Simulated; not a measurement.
# Sr2Ti2O5, space group Cmmm: a dry run that shows the plan

Program: the DFT code, driven from Python.

Notebook, run cell by cell (the value of a cell's last expression is shown):

In [1]:
```python
from dataclasses import dataclass

import dft as az
from ase import Atoms


@dataclass(frozen=True)
class Options:
    xc: str = "LDA"
    k_density: float = 3.4
    filling: str = "methfessel_paxton"
    width_ev: float = 0.3
```

In [2]:
```python
settings = Options()
```

In [3]:
```python
atoms = Atoms(
    ["Sr", "Sr", "Ti", "Ti", "O", "O", "O", "O", "O"],
    scaled_positions=[
        (0.753504, 0.246496, 0.0),
        (0.246496, 0.753504, 0.0),
        (0.750399, 0.750399, 0.5),
        (0.249601, 0.249601, 0.5),
        (0.0, 0.5, 0.5),
        (0.5, 0.0, 0.5),
        (0.725197, 0.725197, 0.0),
        (0.274803, 0.274803, 0.0),
        (0.0, 0.0, 0.5),
    ],
    cell=[
        (3.90773, -3.975337, 0.0),
        (3.90773, 3.975337, 0.0),
        (0.0, 0.0, 3.940037),
    ],
    pbc=True,
)
sr2ti2o5 = az.Crystal.from_ase(atoms)
```

In [4]:
```python
[site.symbol for site in sr2ti2o5.resolved().sites]
```
Out [4]:
```text
['Sr', 'Sr', 'Ti', 'Ti', 'O', 'O', 'O', 'O', 'O']
```

In [5]:
```python
job = (
    sr2ti2o5.calculation()
    .functional(settings.xc)
    .basis(14 * az.Ha)
    .accuracy("low")
    .kpoints(density=settings.k_density)
    .occupations(settings.filling, width=settings.width_ev)
    .initial_density(normalization="cell")
)
session = job.session()
print("features:", ", ".join(session.active_features))
print("SCF threshold (eV):", session.dr2_threshold)
planned = session.plan(dry_run=True)
told = planned.describe()
for name in ("ecut_ev", "ecutrho_ev", "n_bands", "nominal_top_band", "n_pw_range", "fft_dense", "fft_smooth", "n_sym_ops", "cell_volume_ang3"):
    print(f"{name:18s} {told[name]}")
print("irreducible k-points and weights")
for k, weight in zip(told.kpoints_frac, told.kweights):
    print(f"  {k[0]:8.4f} {k[1]:8.4f} {k[2]:8.4f}  {weight:.5f}")
```
```text
DeckWarning: basis.ecutwfc = 380.959407443832 eV is below the records' recommended 420 eV, and the density's cutoff is lower with it unless basis.ecutrho_ratio is high enough to keep the records' density cutoff: compare with a run at a higher cutoff
features: LowAccuracy, AnyPaw, Paw, LdaXc, FractionalOccupations, MethfesselPaxtonSmearing
SCF threshold (eV): 1e-07
ecut_ev            380.959407443832
ecutrho_ev         1523.837629775328
n_bands            46
nominal_top_band   37
n_pw_range         [2051, 2096]
fft_dense          [36, 36, 27]
fft_smooth         [36, 36, 25]
n_sym_ops          8
cell_volume_ang3   122.41335355770926
irreducible k-points and weights
    0.0000   0.0000   0.0000  0.01042
    0.0000   0.0000   0.1667  0.02083
    0.0000   0.0000   0.3333  0.02083
    0.0000   0.0000  -0.5000  0.01042
    0.0000   0.2500   0.0000  0.04167
    0.0000   0.2500   0.1667  0.08333
    0.0000   0.2500   0.3333  0.08333
    0.0000   0.2500  -0.5000  0.04167
    0.0000  -0.5000   0.0000  0.02083
    0.0000  -0.5000   0.1667  0.04167
    0.0000  -0.5000   0.3333  0.04167
    0.0000  -0.5000  -0.5000  0.02083
    0.2500   0.2500   0.0000  0.02083
    0.2500   0.2500   0.1667  0.04167
    0.2500   0.2500   0.3333  0.04167
    0.2500   0.2500  -0.5000  0.02083
    0.2500  -0.5000   0.0000  0.04167
    0.2500  -0.5000   0.1667  0.08333
    0.2500  -0.5000   0.3333  0.08333
    0.2500  -0.5000  -0.5000  0.04167
    0.2500  -0.2500   0.0000  0.02083
    0.2500  -0.2500   0.1667  0.04167
    0.2500  -0.2500   0.3333  0.04167
    0.2500  -0.2500  -0.5000  0.02083
   -0.5000  -0.5000   0.0000  0.01042
   -0.5000  -0.5000   0.1667  0.02083
   -0.5000  -0.5000   0.3333  0.02083
   -0.5000  -0.5000  -0.5000  0.01042
```

The structure comes from a database and needn't be a stable phase.

Run time: the run behind this (9 atoms in its input) took 0.6 s (wall time) on one thread of Arm Neoverse V2. The host was shared, so the time is rough. The program was a development build.
